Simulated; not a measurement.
Crystal: MoPt.

```
Pt Mo
1.0
     2.82147    0.00000    0.00000
    -1.41074    2.44347    0.00000
     0.00000    0.00000    4.52709
Pt Mo
1 1
Direct
  0.33333 0.66667 0.50000
  0.66667 0.33333 0.00000
```

The cell comes from a database or a generator and needn't be the stable form of this composition.

Base run:

* Program: an electronic-structure code
* Functional: PBEsol
* Potentials or basis: all-electron LAPW, scalar-relativistic
* Cutoff: 259 eV (chosen from the basis error)
* Basis error allowed: 0.001 eV/atom
* k mesh: 11 × 11 × 6
* Occupations: fermi-dirac, width 0.05 eV
* Spin: no spin polarisation

Its results: pressure -10.9 GPa.

The run is repeated on the same cell with these changes: functional from PBEsol to LDA. What comes out?

Pressure -15.7 GPa.

LDA binds more tightly than PBEsol, so the same cell stands under less pressure.

Of two timed runs behind this (inputs of 2 atoms), the shorter took 2 min of wall time and the longer 2.3 min, on one thread of Intel Xeon at 2.5 GHz (Skylake/Cascade Lake). The hosts were shared, so the times are rough. The program was a development build.
